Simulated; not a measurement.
# BaO2 (I4/mmm): band structure with PBE0

Aim: the band structure of BaO2 with PBE0.

Everything below comes from runs of the program. Logs are shortened: lines on timing, memory, paths and dates and some standing lists are left out, and cuts for length are marked.

## Step 1: The structure

It takes space group I4/mmm (No. 139, tetragonal). The conventional cell has a = 3.802 Å, b = 3.802 Å, c = 6.779 Å, α = 90.00°, β = 90.00°, γ = 90.00°. Around Ba (site symmetry 4/mmm) lie 10 O at 2.65 to 2.79 Å. O (site symmetry 4mm) has 1 O at 1.48 Å as nearest neighbours.

## Step 2: Band structure, PBE0

The input, input:

```
crystal:
  lattice:
    - [-1.9008, 1.9008, 3.3893]
    - [1.9008, -1.9008, 3.3893]
    - [1.9008, 1.9008, -3.3893]
  atoms:
    - { symbol: Ba, position: [0.0, 0.0, 0.0] }
    - { symbol: O, position: [0.6093, 0.6093, 0.0] }
    - { symbol: O, position: [0.3907, 0.3907, 0.0] }
hamiltonian:
  xc: pbe0
  pseudopotentials: { kind: paw }
kpoints:
  mp_grid: { grid: [6, 6, 6] }
  band_path:
    path:
      - [[0.0, 0.0, 0.0], [0.0, 0.0, 0.5], [-0.1572616499, 0.1572616499, 0.5], [-0.3286308249, 0.3286308249, 0.3286308249], [0.0, 0.0, 0.0], [0.5, 0.5, -0.5], [0.3286308249, 0.6713691751, -0.3286308249], [0.0, 0.5, 0.0], [0.25, 0.25, 0.25], [0.5, 0.5, -0.1572616499], [0.5, 0.5, -0.5]]
      - [[0.0, 0.0, 0.5], [0.25, 0.25, 0.25]]
    npoints: 4
scf:
  occupations: { method: fermi_dirac, width: 0.05 }
  n_extra_bands: 7
output:
  forces: true
  stress: true
  eigenvalues: true
  fatbands: false
```

Potentials or basis: built-in PAW.

Log:

```text
Warning: output.stress: scf.convergence.dr2_threshold = 1e-7 eV (the SCF's general default) is looser than the 3e-10 eV advised for a printed stress (1e-10 eV for each atom of the cell: 3). What an SCF threshold leaves in a stress goes as its square root, and in the free energy as the threshold itself, and one threshold admits the most on a small cell: of the crystals measured, under no hybrid functional and no lock of the moments, on runs that ended without the residual-converged pass, on stresses that held no estimate of that error, the worst erred by over 100 MPa in a component at 1e-7 eV an atom and by under 5 at 1e-10. Set scf.convergence.dr2_threshold to 3e-10 eV or tighter. The threshold is an SCF's pass mark: one that does not reach it within its budget of iterations ends unconverged, or closes short of it on a stop that the run arms, and scf.convergence.dr2_threshold's page says what that costs each kind of run
Warning: output.stress: scf.exx.energy_threshold = 1e-6 eV is looser than the 3e-8 eV advised for a stress under a hybrid functional (1e-8 eV for each atom of the cell: 3). Every SCF of the exchange loop can meet its threshold on dr2 while the loop round them stops early: no threshold on dr2 bounds what that leaves in the stress. Set scf.exx.energy_threshold to 3e-8 eV or tighter. The threshold is the loop's pass mark: a loop that does not reach it within its budget of cycles ends unconverged, and scf.exx.energy_threshold's page has the law
scf.n_extra_bands = 7 over 11 filled bands (N_el = 22.0): the run solves 18 bands
GPUs: using 1 of 1 available (devices: 1).
Engine: dft, x86_64-unknown-linux-gnu
Pseudopotentials: kind: paw
Pseudopotential: Ba, paw, valence charge 10, recommended cutoff 420 eV (normal), Ba.paw
Pseudopotential: O, paw, valence charge 6, recommended cutoff 420 eV (normal), O.paw
Functional definition: PBE0
  parameter a = 0.25
  parameter kappa = 0.804
  parameter beta = 0.06672455060314922
  exchange = (1 - a)*pbe_x(kappa = kappa, mu = beta*pi^2/3) + a*exact_x
  correlation = pbe_c(beta = beta)
device memory: the entry about to start is reckoned to put 0.6 GiB on a device that reports 74.5 GiB free (of which the cap on the GPU budget leaves the run 18.0 GiB)
GPU FFT provider: cuFFT
GPU libraries: cuBLAS 13.8.2, cuFFT 12.4.0, cuSOLVER 12.3.4
Crystal: 3 atoms, lattice volume = 48.983 Å³
Basis set: ecut = 420 eV, 959 PW (Γ), exchange–correlation on 60×60×60 points (8 copies of the dense FFT grid, shifted against one another)
Bands: 18, of which v1, the nominal top of the filled ones, is band 11 counted from 1 (10 counted from 0)
Symmetry: 16 space group operations
Space group: I4/mmm (ITA 139), of the structure as read, at distance tolerance 3.7e-5 Å
k-points: 30 of 216
Non-local potential: Ba, projectors of the file, l = 0: 3, l = 1: 2, l = 2: 2, l = 3: 2
Non-local potential: O, projectors of the file, l = 0: 2, l = 1: 2, l = 2: 1
PAW form: soft (Blöchl's): semilocal exchange-correlation on the pseudo side does not see the compensation charge
PAW frozen core: Ba, regenerated for the run's functional, and the local potential with it (the file was generated under x = pbe(κ = 0.804, μ = 0.2195149727645171), c = pbe(β = 0.06672455060314922))
PAW frozen core: O, regenerated for the run's functional, and the local potential with it (the file was generated under x = pbe(κ = 0.804, μ = 0.2195149727645171), c = pbe(β = 0.06672455060314922))
PAW one-centre angular grid: Ba, 194 points (default); XC on 64 Gauss nodes
PAW one-centre angular grid: O, 110 points (default); XC on 64 Gauss nodes
Initial density: superposition of atomic densities (neutral atoms: chi_scale 0, normalization atom), corrected by the library's trained network
Initial wavefunctions: pseudopotential atomic-orbital guess
GPU buffer pool allocated for 27000 grid points (all kernels)
GPU transforms: local potential and band sums: pruned to the plane-wave sphere, on 30×30×30
Functional: x = pbe(κ = 0.804, μ = 0.2195149727645171), c = pbe(β = 0.06672455060314922), warm-up for x = 0.75 pbe(κ = 0.804, μ = 0.2195149727645171) + 0.25 exact, c = pbe(β = 0.06672455060314922)
SCF iter   1: F=—  HF=-7085.105081 eV  |F-HF|=—  |Δ(HF+E_count)|=         —  Δρ=3.04e-3  dr2=2.69e-3  ethr=1.77e-3  ⟨swp⟩=13.0  Hψ=3465  notcnv=0
preconditioner: auto → none  [insulator: Δε(μ)=2.245 eV  Ē_g=15.243 eV  σ=0.050 eV  W_gap=1.00  n_scr=14 (ndim 8)  ℏωp=23.7 eV  f_vac=0.009  D(μ)=0.00/eV (n_scr^D=0)]
SCF iter   2: F=-7085.106817 eV  HF=-7085.106319 eV  |F-HF|=4.98e-4  |Δ(HF+E_count)|=   1.24e-3  Δρ=1.25e-3  dr2=3.95e-4  ethr=1.22e-5  ⟨swp⟩=5.8  Hψ=1710  notcnv=0  defer=19
SCF 1 stopped early in 2 iterations: F = -7085.106817 eV  dr2 = 3.95e-4
device memory: the entry about to start is reckoned to put 1.2 GiB on a device that reports 74.5 GiB free (of which the cap on the GPU budget leaves the run 18.0 GiB)
GPU FFT provider: cuFFT
GPU libraries: cuBLAS 13.8.2, cuFFT 12.4.0, cuSOLVER 12.3.4
Initial density: handed on by an earlier stage of this run
Initial wavefunctions: those handed on with the density
GPU buffer pool allocated for 27000 grid points (all kernels)
GPU transforms: local potential and band sums: pruned to the plane-wave sphere, on 30×30×30
Functional: x = 0.75 pbe(κ = 0.804, μ = 0.2195149727645171) + 0.25 exact, c = pbe(β = 0.06672455060314922)
[... 17 lines left out ...]
GPU transforms: local potential and band sums: pruned to the plane-wave sphere, on 30×30×30
Exchange kernel: α = 0.2500, full range, Wigner–Seitz truncation, v(0) = 16687.1537 eV·Å³, q-mesh 6×6×6, nearest image of the exchange supercell L = 22.81 Å, pair-density grid 18×18×18, without the augmentation charges, whose exchange is taken in its separable form by FFT convolution over the k-point mesh (sized by the pseudopotential files, 24×24×24 at the most), smooth part of the exact exchange by density-matrix convolution in up to 3.36 GiB of GPU memory as planned if the GPU has room (build and FFT work areas not counted)
Frozen-core exchange: fock
SCF iter   1: F=—  HF=-7088.548649 eV  |F-HF|=—  |Δ(HF+E_count)|=         —  Δρ=6.85e-5  dr2=1.51e-6  ethr=7.69e-7  ⟨swp⟩=7.0  Hψ=1715  notcnv=0
preconditioner: auto → none  [insulator: Δε(μ)=4.568 eV  Ē_g=18.418 eV  σ=0.050 eV  W_gap=1.00  n_scr=14 (ndim 8)  ℏωp=23.7 eV  f_vac=0.006  D(μ)=0.00/eV (n_scr^D=0)]
SCF iter   2: F=—  HF=-7088.548649 eV  |F-HF|=—  |Δ(HF+E_count)|=   4.53e-8  Δρ=2.30e-5  dr2=1.36e-7  ethr=4.76e-9  ⟨swp⟩=3.7  Hψ=1179  notcnv=0
SCF iter   3: F=—  HF=-7088.548650 eV  |F-HF|=—  |Δ(HF+E_count)|=   4.62e-7  Δρ=9.91e-6  dr2=5.99e-8  ethr=3.16e-10  ⟨swp⟩=5.7  Hψ=1844  notcnv=0  defer=10
SCF iter   4: F=—  HF=-7088.548649 eV  |F-HF|=—  |Δ(HF+E_count)|=   1.86e-8  Δρ=1.65e-6  dr2=1.30e-9  ethr=2.55e-10  ⟨swp⟩=3.3  Hψ=1018  notcnv=0  defer=4
SCF iter   5: F=-7088.548649 eV  HF=-7088.548649 eV  |F-HF|=2.04e-10  |Δ(HF+E_count)|=   6.20e-9  Δρ=9.63e-7  dr2=3.46e-10  ethr=2.66e-12  ⟨swp⟩=6.0  Hψ=1929  notcnv=0  defer=10
SCF 3 converged in 5 iterations: F = -7088.548649 eV  dr2 = 3.46e-10
  Residual-converged pass: ⟨swp⟩=2.9  Hψ=922  notcnv=0  max |occ|·‖R‖ = 5.3e-7 eV (tolerance 5.4e-7 eV)  dr2=3.45e-10  dr2_onsite=8.74e-12  max |Δocc| = 0.0e0
hybrid outer 2: dexx = +6.122e-7 eV, tail = 1.45e-8 eV, Δε = 2.21e-3 eV (about 5.66e-5 eV left of the loop's levels), ΔF = 1.15e-2 eV/Å (tail 1.37e-3)
GPU FFT provider: cuFFT
GPU libraries: cuBLAS 13.8.2, cuFFT 12.4.0, cuSOLVER 12.3.4
GPU buffer pool allocated for 27000 grid points (all kernels)
GPU transforms: local potential and band sums: pruned to the plane-wave sphere, on 30×30×30
Exchange kernel: α = 0.2500, full range, Wigner–Seitz truncation, v(0) = 16687.1537 eV·Å³, q-mesh 6×6×6, nearest image of the exchange supercell L = 22.81 Å, pair-density grid 18×18×18, without the augmentation charges, whose exchange is taken in its separable form by FFT convolution over the k-point mesh (sized by the pseudopotential files, 24×24×24 at the most), smooth part of the exact exchange by density-matrix convolution in up to 3.36 GiB of GPU memory as planned if the GPU has room (build and FFT work areas not counted)
Frozen-core exchange: fock
SCF iter   1: F=—  HF=-7088.548650 eV  |F-HF|=—  |Δ(HF+E_count)|=         —  Δρ=2.24e-6  dr2=6.33e-10  ethr=3.30e-10  ⟨swp⟩=8.7  Hψ=1635  notcnv=0
preconditioner: auto → none  [insulator: Δε(μ)=4.569 eV  Ē_g=18.418 eV  σ=0.050 eV  W_gap=1.00  n_scr=14 (ndim 8)  ℏωp=23.7 eV  f_vac=0.006  D(μ)=0.00/eV (n_scr^D=0)]
SCF iter   2: F=-7088.548650 eV  HF=-7088.548650 eV  |F-HF|=1.46e-11  |Δ(HF+E_count)|=  1.03e-10  Δρ=5.10e-7  dr2=8.58e-11  ethr=2.66e-12  ⟨swp⟩=3.8  Hψ=1027  notcnv=0
SCF 4 converged in 2 iterations: F = -7088.548650 eV  dr2 = 8.58e-11
  Residual-converged pass: ⟨swp⟩=3.1  Hψ=1182  notcnv=0  max |occ|·‖R‖ = 7.2e-7 eV (tolerance 7.4e-7 eV)  dr2=8.90e-11  dr2_onsite=6.89e-12  max |Δocc| = 0.0e0
hybrid outer 3: dexx = +3.753e-10 eV, tail = 1.95e-10 eV, Δε = 7.78e-5 eV (about 1.09e-5 eV left of the loop's levels), ΔF = 2.02e-4 eV/Å (tail 1.60e-4)
device memory: the entry about to start is reckoned to put 0.4 GiB on a device that reports 67.7 GiB free (of which the cap on the GPU budget leaves the run 18.0 GiB)
NSCF: frozen V_eff on 46 k-points, pencils in batches of 32, up to order 80
hybrid SCF converged: 3 outer / 13 inner (+2 warm-up), last move |dexx| = 3.75e-10 eV, tail = 1.95e-10 eV
Stability not checked: this state was not tested for a lower state beside it, because the functional holds exact exchange (a hybrid, or Hartree-Fock), whose exchange loop this test does not read (fock_operator; see scf.lower_state_search)
Free energy (F): -7088.548650 eV
Frozen-core exchange: fock
Harris-Foulkes:  -7088.548650 eV  (|F-HF|=1.46e-11)
Internal energy: -7088.548650 eV  (E = F + TS)
E sigma→0 (E₀):  -7088.548650 eV
Fermi energy:    9.531703 eV
--- Per-component energies (eV) ---
  E_band       = -71.064389
  E_kinetic    = 520.769069
  E_local      = -955.725960  (includes V_loc(G=0)·N_el)
  E_nonlocal   = 151.044501
  E_hartree    = 345.752622
  E_xc         = -245.037502
  E_vxc        = -252.163164  (∫ρ·V_xc dr)
  E_exx        = -66.479594  (= α·E_x^exact, valence–valence)
  E_paw        = -5550.020117  (= ΣΔE_a)
  E_vpaw       = -93.539759  (= ΣTr[D̂ρ^β])
  E_aug_tail   = 0.004768  (compensation charges beyond the density's cutoff)
  E_ewald      = -1288.653188
  E_core_change = -0.203248  (= ΣΔE_core)
  E_smearing   = -0.000000  (= −TS)
  E_closure    = -0.000000  (closes the sum)
  Σ components = -7088.548650   (vs F -7088.548650, Δ=9.09e-13)
--- Forces (eV/Å), atoms counted from 1 ---
  atom   1  Ba    -0.00000000     0.00000000     0.00000000
  atom   2  O      0.00000000     0.00000000    -0.67464889
  atom   3  O      0.00000000     0.00000000     0.67464889
  max |Σ_I F_I| component: 2.22e-16 eV/Å
--- Stress (GPa, compression-positive) ---
        0.630403       0.000000       0.000000
        0.000000       0.630403      -0.000000
        0.000000       0.000000      -1.055689
  P = ⅓ Tr σ = 0.0684 GPa (0.684 kbar)
--- Band table (eV; the first three rows and the last of 30) ---
  k-point 0: bands = ["-20.3101", "-14.9433", "-8.4003", "-3.9005", "-3.9005", "-3.8825", "1.0670", "3.4681", "3.4681", "5.9873", "5.9873", "13.0179", "14.3793", "15.7959", "17.1604", "17.2524", "17.5592", "17.7764"]
  k-point 1: bands = ["-20.1802", "-15.1057", "-8.4857", "-4.1728", "-3.8714", "-3.7498", "1.2018", "2.5456", "3.5442", "5.6763", "6.5076", "14.2455", "15.5439", "15.6875", "16.5591", "16.9636", "17.3581", "18.2920"]
  k-point 2: bands = ["-19.9424", "-15.2696", "-8.6870", "-4.6750", "-4.5873", "-3.7027", "1.5288", "2.9097", "3.7698", "5.1189", "7.0261", "15.4906", "16.1805", "16.5414", "16.8700", "17.2180", "17.8370", "19.0010"]
  k-point 29: bands = ["-20.0673", "-15.1112", "-9.5444", "-4.2209", "-4.2209", "-3.1880", "2.1316", "3.5211", "3.5211", "7.2038", "7.2038", "11.7724", "14.7429", "15.7707", "17.9423", "18.1638", "18.6188", "18.6188"]
```

It took 61 s on 1 × NVIDIA H100 80GB HBM3 with 2 threads of AMD EPYC 7R13 (Zen 3), shared host; peak memory 2.6 GiB.

Results:

```yaml
Free_energy: -7088.5486 eV
Pressure: 0.1 GPa
Largest_force: 0.675 eV/Å
Band_gap_on_the_k_mesh: 4.57 eV, direct
Band_gap_along_the_path: 4.57 eV, direct
```

Forces in eV/Å, atoms in the order of the input:
```
Ba   0.000  0.000  0.000
O    0.000  0.000 -0.675
O    0.000  0.000  0.675
```

Levels at the corners of the path, in eV from the valence-band top:
| point | band 7 | band 8 | band 9 | band 10 | band 11 | band 12 | band 13 | band 14 | band 15 | band 16 |
| --- | --- | --- | --- | --- | --- | --- | --- | --- | --- | --- |
| Γ | -6.14 | -3.74 | -3.74 | -1.22 | -1.22 | 5.81 | 7.18 | 8.59 | 9.96 | 10.05 |
| X | -5.50 | -3.33 | -3.29 | -2.34 | -0.25 | 8.20 | 8.91 | 9.26 | 10.68 | 10.85 |
| Y | -5.41 | -4.25 | -3.43 | -1.59 | -0.19 | 7.95 | 8.59 | 9.18 | 10.11 | 10.75 |
| S | -5.33 | -4.65 | -4.57 | -0.30 | -0.22 | 6.98 | 7.53 | 8.40 | 10.32 | 10.34 |
| Γ | -6.14 | -3.74 | -3.74 | -1.22 | -1.22 | 5.81 | 7.18 | 8.59 | 9.96 | 10.05 |
| Z | -5.07 | -3.68 | -3.68 | 0.00 | 0.00 | 4.57 | 7.54 | 8.57 | 10.74 | 10.96 |
| S1 | -5.33 | -4.65 | -4.57 | -0.30 | -0.22 | 6.98 | 7.53 | 8.40 | 10.32 | 10.34 |
| N | -5.01 | -4.89 | -4.65 | -0.50 | -0.40 | 5.96 | 7.62 | 8.69 | 9.83 | 11.15 |
| P | -4.61 | -3.39 | -3.39 | -1.22 | -1.22 | 6.54 | 9.03 | 9.03 | 9.29 | 12.90 |
| Y1 | -5.41 | -4.25 | -3.43 | -1.59 | -0.19 | 7.95 | 8.59 | 9.18 | 10.11 | 10.75 |
| Z | -5.07 | -3.68 | -3.68 | 0.00 | 0.00 | 4.57 | 7.54 | 8.57 | 10.74 | 10.96 |
| X | -5.50 | -3.33 | -3.29 | -2.34 | -0.25 | 8.20 | 8.91 | 9.26 | 10.68 | 10.85 |
| P | -4.61 | -3.39 | -3.39 | -1.22 | -1.22 | 6.54 | 9.03 | 9.03 | 9.29 | 12.90 |

Caveat: the pressure holds a Pulay correction of +0.4 GPa for the finite cutoff; spin-orbit coupling is left out, which moves the levels of the heavy elements; the PAW data sets come from PBE, with cores solved anew for the run's functional, which leaves a small shift of forces and pressure; the thresholds are loose for stress.
